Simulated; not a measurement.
BaPtSi3: a workflow

**What was measured.** From a printed reference work, monograph, for a bulk crystal of BaPtSi3: lattice constant a 4.4009 Å; lattice constant c 10.013 Å.

The computed numbers are results of PBE, scalar-relativistic (no spin polarisation) in a plane-wave PAW code at 420 eV, 10×10×10 k-mesh, Gaussian smearing of 0.05 eV; PAW files: the program's generated set soft_2.

The chain of runs began from a structure of the Materials Project database, expanded in volume; all values here are this work's own. Such entries can be computed or ordered models and not known phases.

The first cell:

```
Ba Pt Si
1.0
    -2.21779    2.21779    5.05542
     2.21779   -2.21779    5.05542
     2.21779    2.21779   -5.05542
Ba Pt Si
1 1 3
Direct
  0.60144 0.60144 0.00000
  0.25076 0.25076 0.00000
  0.99399 0.99399 0.00000
  0.35631 0.85631 0.50000
  0.85631 0.35631 0.50000
```

The runs in order:

```tsv
run	level	k-mesh	kind	V (Å³/atom)	P (GPa)	E − E(final) (meV/atom)	gap on the mesh (eV)
1	PBE	10×10×10	cell and atoms relaxed	19.89	0.0	0.0	metal
```

The cell is relaxed to zero pressure at this level.

The final structure (symmetry read at 0.01 Å). The structure is tetragonal, space group I4mm (No. 107). Conventional cell: a = 4.440 Å, b = 4.440 Å, c = 10.086 Å, α = 90.00°, β = 90.00°, γ = 90.00°. Ba (site symmetry 4mm) is surrounded by 12 Si at 3.31 to 3.41 Å and 5 Pt at 3.48 to 3.55 Å. Pt (site symmetry 4mm) has 5 Si at 2.47 to 2.58 Å as nearest neighbours. Si (site symmetry 4mm) has 1 Pt at 2.58 Å and 4 Si at 2.61 Å as nearest neighbours. Si (site symmetry 2mm) has 2 Pt at 2.47 Å and 2 Si at 2.61 Å as nearest neighbours. (Shells end 15 % past the nearest neighbour.)

At the final geometry the gap, band path included, is zero (metallic). The equation of state gives B0 = 90 GPa and B0′ = 5.3. Against the elements' standard states, run alike and uncorrected, the formation energy is -0.62 eV/atom. The runs in the table took roughly 2.7 core-minutes.

**Against experiment.** A measured lattice constant a of BaPtSi3 is 4.4009 Å (a printed reference work, monograph); the calculated 4.440 Å misses it by +0.9 %. Against the measured lattice constant c of BaPtSi3, 10.013 Å (a printed reference work, monograph), the calculated 10.086 Å is off by +0.7 %. The calculation is for a static lattice, without zero-point motion or thermal expansion.

Spin–orbit coupling, which matters for such heavy elements, is left out.

Hardware for the timed runs behind this: 4 threads of Arm Neoverse V1. The hosts were shared with other jobs. The program was a development build.
